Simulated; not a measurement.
# Structures of BW$_{2}$: which is lowest?

Plane-wave DFT with scalar-relativistic PAW potentials, cutoff 420 eV, Γ-centred meshes chosen by cell and gap, Gaussian smearing with energies taken to zero width. Every cell was relaxed (cell and atoms) in a run of its own, within the symmetry of its start. Functional: PBE.

Relaxed structures (starts from databases or built by putting these elements on another compound's sites):
A. Pnnm, 6 atoms in the computed cell, a = 4.760 Å, b = 5.394 Å, c = 3.080 Å; sites (symmetry × multiplicity) B ..2/m × 2, W ..m × 4; start: built
B. I4/mcm, 6 atoms in the computed cell, a = 5.580 Å, c = 4.791 Å; sites (symmetry × multiplicity) B 422 × 4, W m.2m × 8; start: database
C. R-3m, 3 atoms in the computed cell, a = 3.039 Å, c = 14.762 Å; sites (symmetry × multiplicity) B -3m × 3, W 3m × 6; start: built

Q: Rank them by energy. Could pressure change the order?

A:
| structure | group | E − E(lowest) (meV/atom) | V (Å³/atom) | gap on mesh (eV) |
| --- | --- | --- | --- | --- |
| B | I4/mcm | 0.0 | 12.43 | 0.00 |
| A | Pnnm | 146 | 13.18 | 0.00 |
| C | R-3m | 226 | 13.12 | 0.00 |

B is lowest, 146 meV/atom under A. The lowest is also the densest of these, so pressure wouldn't bring one of the others in at first order. Other structures may lie lower than all of these, and vibrations aren't counted.

Spin-orbit coupling is left out, which matters for the bands of heavy elements.

Run times: 3 timed runs behind this (PBE cell relaxation; inputs of 3 to 6 atoms) took 30 s to 3.2 min of wall time each, on one thread of Intel Xeon 6975P-C (Granite Rapids) or Intel Xeon Platinum 8259CL (Skylake/Cascade Lake), where recorded. Launch command of the longest: `dft run input.yaml --threads 1 --pin off --max-ram 2560MiB --backend cpu --events-out ev --progress --plain --runs-dir out`. Some hosts were shared with other jobs. The program was a development build.
